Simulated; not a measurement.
NbN under uniaxial strain: field gradients at the nuclei

Cell: an entry of the Crystallography Open Database (COD), whose atoms a relaxation with PBE at fixed cell left in place.

```
CELL_PARAMETERS angstrom
2.96700 0.00000 0.00000
-1.48350 2.56950 0.00000
0.00000 0.00000 5.53800
ATOMIC_POSITIONS crystal
Nb 0.33333 0.66667 0.25000
Nb 0.66667 0.33333 0.75000
N 0.00000 0.00000 0.00000
N 0.00000 0.00000 0.50000
```

Atoms are numbered from 1 in the order listed; like atoms form one site, named after its first atom.

The numbers come from a DFT calculation (PBE, plane waves and PAW, scalar-relativistic, collinear spin, 420 eV cutoff, Γ-centred 18×18×9 k-points, Fermi–Dirac smearing 0.05 eV). Start moments as typed (μB): 2 on each Nb, none on the rest.

The cell is stretched along z (the third Cartesian axis of the run's cell), x and y held, and the ions relax again each time.

| strain along z (%) | Nb: V along z (10²¹ V/m²) | N: V along z (10²¹ V/m²) |
| --- | --- | --- |
| -3 | 3.51 | -1.24 |
| -2 | 3.63 | -1.10 |
| -1 | 3.73 | -0.95 |
| 0 | 3.83 | -0.80 |
| +1 | ? | ? |
| +2 | 4.01 | -0.51 |
| +3 | 4.09 | -0.37 |

(1) Estimate the row at +1 % from the others.

Answers

(1) Nb: 3.93; N: -0.65. Worked for Nb: a straight line through the other 6 rows has a slope of 0.095 × 10²¹ V/m² per per cent of strain and gives 3.91 at +1 %, against 3.93 from the run; over all rows the step per per cent runs from 0.11 at the compressed end to 0.075 at the stretched end. For 93Nb that is −0.74 MHz of C_Q per per cent. Worked for N: a straight line through the other 6 rows has a slope of 0.147 × 10²¹ V/m² per per cent of strain and gives -0.66 at +1 %, against -0.65 from the run, so the response is nearly linear here. For N-14 that is 0.072 MHz of C_Q per per cent.

At this cell the PBE pressure is 5 GPa, so with PBE the cell would grow if it were relaxed. With no gap above 0.1 eV, as in a metal, the gradients can converge slowly in k. Without spin–orbit coupling (the program notes it for Nb) the gradients can shift by some per cent, and by up to a factor of two, as the program warns. The start moments die out, and the run ends without spin.

Run times: 7 timed runs behind this (inputs of 4 atoms) took 16 to 19 s of wall time each (median 18 s), on one thread of AMD EPYC 9R14 (Zen 4). Launch command: `dft run input.yaml --threads 1 --pin off --max-ram 3072MiB --backend cpu --events-out ev --progress --plain --runs-dir out`. The hosts were shared, so the times are rough. The program was a development build.
